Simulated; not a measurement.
The system is ZrSeS.

```
Zr Se S
1.0
     3.75002    0.00000    0.00000
    -1.87501    3.24762    0.00000
     0.00000    0.00000    6.23482
Zr Se S
1 1 1
Cartesian
  0.0000 0.0000 0.0780
  1.8750 1.0825 4.6972
  0.0000 2.1651 1.4596
```

The cell comes from a database or a generator and needn't be the stable form of this composition.

Program: an electronic-structure code. Alike in all runs: task density of states; potentials or basis all-electron LAPW, scalar-relativistic; no spin polarisation; cell as given; k mesh 8 × 8 × 5; cutoff (eV) 213; smearing fermi-dirac 0.05 eV; basis error allowed 0.002 eV/atom.

Question: Order these runs on this cell by their pressure, lowest first.
A. level PBEsol+U; U Zr d U = 6 eV
B. level PBEsol+U; U Zr d U = 2 eV
C. level PBEsol
D. level PBEsol+U; U Zr d U = 4 eV
E. level PBEsol+U; U Zr d U = 8 eV

Answer: C (-2.4 GPa), B (-0.8 GPa), D (1.0 GPa), A (3.0 GPa), E (5.2 GPa).

Caveats: an odd mesh through Γ misses points on the zone boundary, where band edges often lie; this functional lacks dispersion, which binds the layers, so the pressure and a relaxed spacing across them are unreliable; U is the effective U less J, on atomic orbitals that reach past the spheres (some runs).

Timing: 5 timed runs behind this (inputs of 3 atoms) took 18 to 29 s of wall time each (median 28 s), on 2 threads of Intel Xeon Platinum 8259CL (Skylake/Cascade Lake). Launch command: `dft run input.yaml --threads 2 --pin off --max-ram 8192MiB --backend cpu --events-out ev --progress --plain --runs-dir out`. The hosts were shared, and the program was a development build.
